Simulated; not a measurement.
**Zr2Au: computed DOS**

```cif
data_structure
_symmetry_space_group_name_H-M 'P 1'
_symmetry_Int_Tables_number 1
_cell_length_a 6.1980
_cell_length_b 6.1980
_cell_length_c 6.1980
_cell_angle_alpha 149.390
_cell_angle_beta 149.390
_cell_angle_gamma 43.837
_cell_volume 61.56
loop_
_atom_site_label
_atom_site_type_symbol
_atom_site_fract_x
_atom_site_fract_y
_atom_site_fract_z
_atom_site_occupancy
Zr1 Zr 0.34000 0.34000 0.00000 1
Zr2 Zr 0.66000 0.66000 0.00000 1
Au1 Au 0.00000 0.00000 0.00000 1
```

The runs use the primitive cell with vectors (-1.636, 1.636, 5.750), (1.636, -1.636, 5.750), (1.636, 1.636, -5.750) Å, to which the k mesh refers.

The cell comes from COD entry 1510330, which wasn't checked; take it as a given geometry.

Spin polarisation is left out, and whether a magnetic state lies lower isn't shown here.

Spin–orbit coupling is left out, though it moves levels of the heavy atoms by tenths of an eV or more.

Computed with DFT, PBE, all-electron LAPW, scalar-relativistic.

Sampling and basis: a Γ-centred 17×17×17 k mesh, Fermi–Dirac smearing of 0.05 eV, basis error target 0.5 meV/atom, no spin polarisation.

**Question.** Which of the resolved shells contributes most within 0.3 eV of the Fermi level?

**Answer.** Zr 4d, with 70 % of all states there; Zr 5s follows with 8 %.

**Question.** Where is the centre of the filled Zr 4d states between -14 eV and the top of the filled states?

**Answer.** -1.99 eV from the Fermi level.

**Question.** Tabulate the density of states.

**Answer.** States per eV and cell, averaged over 0.4 eV, from -7.8 to 5.6 eV, with energies (bin centres) from the Fermi level; empty bins are left out. The partial columns, the largest 4 alone, are projections on Löwdin-orthogonalised atomic shells (those that the program's projection atoms carry: the occupied ones and, for some elements, an empty d or f shell; other empty shells have no column), summed over atoms of an element. Weights on diffuse s and p shells depend on that basis and aren't pure angular character.
```
E (eV)  total  Zr 4d  Au 5d  Zr 5s  Au 6s
  -7.7   0.08   0.00   0.00   0.04   0.04
  -7.3   0.30   0.01   0.02   0.12   0.14
  -6.9   0.49   0.03   0.06   0.16   0.23
  -6.5   1.01   0.13   0.33   0.16   0.35
  -6.1   1.95   0.25   1.24   0.12   0.31
  -5.7   6.15   0.54   5.01   0.34   0.20
  -5.3   7.59   0.83   6.13   0.25   0.30
  -4.9   7.83   0.54   6.93   0.11   0.20
  -4.5   1.76   0.15   1.42   0.08   0.09
  -4.1   0.85   0.13   0.48   0.12   0.09
  -3.7   0.86   0.17   0.39   0.18   0.09
  -3.3   0.95   0.29   0.26   0.26   0.11
  -2.9   0.98   0.34   0.27   0.22   0.12
  -2.5   1.41   0.71   0.23   0.32   0.09
  -2.1   2.37   1.41   0.23   0.56   0.07
  -1.7   1.66   1.32   0.10   0.15   0.03
  -1.3   4.37   3.46   0.27   0.34   0.14
  -0.9   3.51   2.84   0.16   0.21   0.10
  -0.5   2.51   1.89   0.21   0.14   0.07
  -0.1   1.22   0.80   0.05   0.12   0.02
   0.3   3.83   2.96   0.16   0.20   0.08
   0.7   3.38   2.85   0.12   0.12   0.03
   1.1   3.93   3.47   0.09   0.09   0.03
   1.5   4.27   3.87   0.16   0.06   0.03
   1.9   2.42   2.10   0.11   0.06   0.05
   2.3   1.90   1.61   0.08   0.07   0.04
   2.7   1.70   1.43   0.05   0.09   0.03
   3.1   2.18   1.83   0.05   0.13   0.03
   3.5   2.85   2.42   0.06   0.17   0.03
   3.9   2.72   2.33   0.06   0.15   0.02
   4.3   3.29   2.85   0.07   0.16   0.05
   4.7   2.03   1.42   0.03   0.21   0.13
   5.1   1.97   1.06   0.02   0.34   0.19
   5.5   2.23   0.95   0.02   0.38   0.26
```

The run behind this (3 atoms in its input) took 6.7 min (wall time) on one thread of Arm Neoverse V2. Launch command: `dft run input.yaml --threads 1 --pin off --max-ram 3072MiB --backend cpu --events-out ev --progress --plain --runs-dir out`. The host was shared, and the program was a development build.
